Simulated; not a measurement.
# WN2: normal modes, part 2 of 2

This session takes WN2 and sets out to relax the cell and compute the harmonic modes.

DFT PBEsol, scalar-relativistic, plane waves, PAW. The steps go on from the part before.

## (4) The reference: the undisturbed cell on the scan's mesh

Input file input.yaml:

```yaml
crystal:
  lattice:
    - [2.8959440897, 0.0, 0.0]
    - [-1.4479720448, 2.5079611497, 0.0]
    - [0.0, 0.0, 3.8891200436]
  atoms:
    - { symbol: W, position: [0.6666666667, 0.3333333333, 0.5] }
    - { symbol: "N", position: [1.0, 0.0, 0.8187632887] }
    - { symbol: "N", position: [1.0, 0.0, 0.1812367113] }
basis:
  ecutwfc: 420
kpoints:
  mp_grid: { grid: [12, 12, 8] }
hamiltonian:
  xc: pbesol
scf:
  occupations: { method: gaussian, width: 0.05 }
output:
  forces: true
  stress: true
  eigenvalues: true
```

The run is started by

```
dft run input.yaml --threads 2 --pin off --max-ram 5120MiB --backend cpu --events-out ev --progress --plain --runs-dir out
```

Output, cut to the lines that bear on the results:

```text
Warning: RAYON_NUM_THREADS=2 ignored (pool sized by the plan → 2); use --threads N
[...]
Pseudopotentials: kind: paw
Pseudopotential: W, paw, valence charge 14, recommended cutoff 420 eV (normal), W.paw
Pseudopotential: N, paw, valence charge 5, recommended cutoff 420 eV (normal), N.paw
Functional definition: PBEsol
[...]
Crystal: 3 atoms, lattice volume = 28.246 Å³
Basis set: ecut = 420 eV, 553 PW (Γ), exchange–correlation on 40×40×54 points (8 copies of the dense FFT grid, shifted against one another)
Bands: 16, of which v1, the nominal top of the filled ones, is band 12 counted from 1 (11 counted from 0)
Symmetry: 12 space group operations
Space group: P-6m2 (ITA 187), of the structure as read, at distance tolerance 3.0e-5 Å
k-points: 95 of 1152 (time reversal used)
[...]
SCF iter   1: F=—  HF=-11014.962634 eV  |F-HF|=—  |Δ(HF+E_count)|=         —  Δρ=2.04e-2  dr2=1.03e-1  ethr=1.77e-3  ⟨swp⟩=6.0  Hψ=8139  notcnv=0
[...]
SCF iter   6: F=-11014.943522 eV  HF=-11014.943522 eV  |F-HF|=9.70e-10  |Δ(HF+E_count)|=   2.12e-8  Δρ=8.17e-6  dr2=4.63e-9  ethr=4.17e-10  ⟨swp⟩=6.2  Hψ=7107  notcnv=0
[...]
SCF converged after 6 iterations
Free energy (F): -11014.943522 eV
[...]
E sigma→0 (E₀):  -11014.943522 eV
Fermi energy:    18.525637 eV
[...]
--- Forces (eV/Å), atoms counted from 1 ---
  atom   1  W      0.00000000    -0.00000000     0.00000000
  atom   2  N     -0.00000000    -0.00000000     0.00010219
  atom   3  N      0.00000000    -0.00000000    -0.00010219
[...]
--- Stress (GPa, compression-positive) ---
        0.000333       0.000000       0.000000
        0.000000       0.000333       0.000000
        0.000000       0.000000       0.001623
  P = ⅓ Tr σ = 0.0008 GPa (0.008 kbar)
--- Band table (eV; the first three rows and the last of 95) ---
  k-point 0: bands = ["-56.7278", "-20.9910", "-20.7406", "-20.7406", "-2.9430", "5.9897", "6.5098", "11.7523", "11.7523", "15.8048", "15.8048", "16.6898", "19.2560", "19.2560", "21.4669", "22.2823"]
[...]
```

Wall time 2.4 s (2 threads of Arm Neoverse V1, shared host); peak memory 0.33 GiB.

Reference values: F = -11014.9435 eV; pressure 0.00 GPa; largest force 0.000 eV/Å; gap on the mesh 1.15 eV.

## (5) Harmonic modes of this cell

Changes to input.yaml since step 4:

```diff
@@ -18,4 +18,8 @@
 output:
-  forces: true
-  stress: true
   eigenvalues: true
+phonons:
+  method: fd
+  supercell: [1, 1, 1]
+  amplitude: 0.02
+  eigenvectors: true
+  dielectric: false
```

The run is started by

```
dft run input.yaml --threads 2 --pin off --max-ram 5120MiB --backend cpu --events-out ev --progress --plain --runs-dir out
```

Output, cut to the lines that bear on the results:

```text
Warning: RAYON_NUM_THREADS=2 ignored (pool sized by the plan → 2); use --threads N
[...]
Pseudopotentials: kind: paw
Pseudopotential: W, paw, valence charge 14, recommended cutoff 420 eV (normal), W.paw
Pseudopotential: N, paw, valence charge 5, recommended cutoff 420 eV (normal), N.paw
Functional definition: PBEsol
[...]
Crystal: 3 atoms, lattice volume = 28.246 Å³
Basis set: ecut = 420 eV, 553 PW (Γ), exchange–correlation on 40×40×54 points (8 copies of the dense FFT grid, shifted against one another)
Bands: 16, of which v1, the nominal top of the filled ones, is band 12 counted from 1 (11 counted from 0)
Symmetry: 12 space group operations
k-points: 95 of 1152 (time reversal used)
[...]
SCF iter   1: F=—  HF=-11014.962634 eV  |F-HF|=—  |Δ(HF+E_count)|=         —  Δρ=2.04e-2  dr2=1.03e-1  ethr=1.77e-3  ⟨swp⟩=6.0  Hψ=8139  notcnv=0
[...]
Symmetry: 2 space group operations
[...]
  atom   3  N      0.00000000    -0.00000000    -0.00010268
[...]
--- Band table (eV; the first three rows and the last of 95) ---
  k-point 0: bands = ["-56.7279", "-20.9910", "-20.7406", "-20.7406", "-2.9430", "5.9897", "6.5098", "11.7523", "11.7523", "15.8048", "15.8048", "16.6897", "19.2560", "19.2560", "21.4669", "22.2823"]
[...]
--- Phonons: 4 displaced members + reference (amplitude 0.02 Å, Σ member SCF iterations 25) ---
  symmetry images taken by strict's conditions (phonons.symmetry_images: auto; settled by no image being taken that strict refuses)
  ASR residual: 6.469e-3 → 0.000e0 eV/Å²; symmetrization residual: 3.240e-3 eV/Å²
  largest component of a force at the reference: 1.0e-4 eV/Å
  ASR residual per site (eV/Å²): 6.47e-3 3.28e-3 3.28e-3
  Γ frequencies (cm⁻¹): 0.00 0.00 0.00 562.96 562.96 635.50 635.50 747.91 1091.25
  density of states and harmonic sums: on the 24×24×16 q-mesh, interpolated from the force constants of a 1×1×1 supercell (no non-analytic term)
  largest difference from the sums on the solved wave vectors: F 3.60e-1 eV, S 6.19e-4 and C_V 2.58e-4 eV/K
[...]
```

It took 31 s on 2 threads of Arm Neoverse V1, shared host; peak memory 0.48 GiB.

Wavenumbers in cm⁻¹, from the file of eigenvectors (i: imaginary; no LO–TO term): 1: 0, 2: 0, 3: 0, 4: 563, 5: 563, 6: 636, 7: 636, 8: 748, 9: 1091. Three modes near zero are the rigid translations.

## (6) Summary of results

The summary covers parts 1 to 2. Changes of volume or cell count from the first structure of part 1.

| quantity | value |
| --- | --- |
| relaxed cell | a = 2.896 Å, b = 2.896 Å, c = 3.889 Å, α = 90.00°, β = 90.00°, γ = 120.00° |
| space group (0.01 Å) | P-6m2 (No. 187) |
| volume | 9.42 Å³/atom |
| formation energy (elements from runs with the same settings, not shown) | -0.48 eV/atom |
| modes | 9 from 0 to 1091 cm⁻¹ |

**Reading.** The relaxed volume is 1.7 % smaller than at the start. No mode of this cell is imaginary beyond 10 cm⁻¹; other wave vectors were not probed. These runs have no spin-orbit coupling; with W it would split and shift bands.
